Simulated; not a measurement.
This run on Cu2S needs a look.

run.py

```python
import json

import ase.io
import numpy as np

import dft as az

atoms = ase.io.read("Cu2S.cif")
atoms.info.pop("occupancy", None)

calculation = (
    az.Crystal.from_ase(atoms)
    .calculation()
    .kpoints(6, 6, 6)
    .functional("lda")
    .pseudopotentials(kind="paw", core="large")
    .scf(max_iterations=60)
    .occupations(method="cold", width=0.15)
    .relax(force_tolerance=0.01, max_steps=1)
    .forces()
    .stress()
)
outcome = calculation.run(threads=2, events_out="events.jsonl")

report = outcome.report
for line in open("events.jsonl"):
    event = json.loads(line)
    if event["event"] == "scf_iter":
        d = event["data"]
        print(f"SCF {d['iter']:3d}  HF = {d['harris_foulkes_ev']:.6f} eV  dr2 = {d['dr2_ev']:.2e} eV")
    elif event["event"] in ("relax_step", "md_step"):
        d = event["data"]
        print(f"{event['event']} {d['step']:3d}  E = {d['lagrangian_ev']:.6f} eV")
np.set_printoptions(precision=5, suppress=True, linewidth=110)
print("converged:", report["converged"], "after", report["n_iterations"], "iterations")
print(f"free energy {report['free_energy_ev']:.6f} eV, Fermi level {report['fermi_energy_ev']:.4f} eV")
for key in ("band_edges_ev", "magnetization_mub", "site_moments_mub", "site_moments_nc_mub", "forces_ev_ang",
                "stress_gpa"):
    if report.get(key) is not None:
        print(key, np.array(report[key]), sep="\n")
```

Contents of Cu2S.cif:

```cif
data_Cu2S
_cell_length_a 3.92653284
_cell_length_b 3.92653284
_cell_length_c 3.92653284
_cell_angle_alpha 60.00000000
_cell_angle_beta 60.00000000
_cell_angle_gamma 60.00000000
_space_group_name_H-M_alt 'P1'
_space_group_name_Hall 'P 1'
_space_group_IT_number 1
loop_
_space_group_symop_operation_xyz
'x,y,z'
loop_
_atom_site_label
_atom_site_type_symbol
_atom_site_symmetry_multiplicity
_atom_site_Wyckoff_symbol
_atom_site_fract_x
_atom_site_fract_y
_atom_site_fract_z
_atom_site_occupancy
Cu1 Cu 1 a 0.2731800000 0.2470790000 0.2446620000 1
Cu2 Cu 1 a 0.7390610000 0.7244970000 0.7494640000 1
S1 S 1 a 0.0187280000 -0.0275170000 0.0143840000 1
```

Potentials or basis: built-in PAW large core.

Launch:

```console
$ python run.py
```

Output:

```text
DeckWarning: basis.ecutwfc = 420 eV, auto-derived from the records' recommended cutoffs: set by Cu (normal level)
DeckWarning: of Cu the run reads no dataset of the core that `hamiltonian.pseudopotentials.core` asks for: this build lists none beside the file that it uses, or the input names that file
DeckWarning: output.stress: scf.convergence.dr2_threshold = 1e-7 eV (the SCF's general default) is looser than the 3e-10 eV advised for a printed stress (1e-10 eV for each atom of the cell: 3). What an SCF threshold leaves in a stress goes as its square root, and in the free energy as the threshold itself, and one threshold admits the most on a small cell: of the crystals measured, under no hybrid functional and no lock of the mo [...]
PlacementWarning: RAYON_NUM_THREADS=2 ignored (pool sized by the plan → 2); use plan(threads=…)
Traceback (most recent call last):
  File "run.py", line 23, in <module>
  [frames inside libraries left out]
dft.NonConvergedError: geometry relaxation did not converge after 1 steps: max|allowed force component| = 1.94e-1 eV/Å (threshold 1.0e-2). Raise `relax.max_steps` over both its present limit and 1, loosen `relax.f_tol`, or start from a geometry closer to equilibrium. Where this run's directory can be resumed (`checkpoint.write`), a resume goes on for up to `relax.max_steps` more
The last result that the run could keep is in <dir> where next_state_free_energy_ev on a file's second line is a number, the run has left its state, where lower_state_in_no_save there is true it has gone on to a lower one that no save has, where lower_state_not_kept there is true it has shown a lower one that it does not keep, where withdrawn there is true it has taken that telling back, where relaxation_convergence_pending there is true the relaxation had not been seen to end on it, where checkpoint_pending there is true a resume need not go on from it, and where ended_on there is non_converged, with further_exchange_loops ahead (goes_on_to, as later_telling there has it, where it stands), the run gives no result, that one neither; one whose goes_on_to is unconverged_end is of a structure not shown to be relaxed.
```

Question: Diagnose the run.

Answer: The run did not converge. The input holds a flaw that was put in on purpose: too few relaxation steps.

Time and hardware: the LDA relaxation behind this (3 atoms in its input) lasted 7.8 s of wall time on 2 threads of Arm Neoverse V1. The host was shared, so the time is rough. The program was a development build.
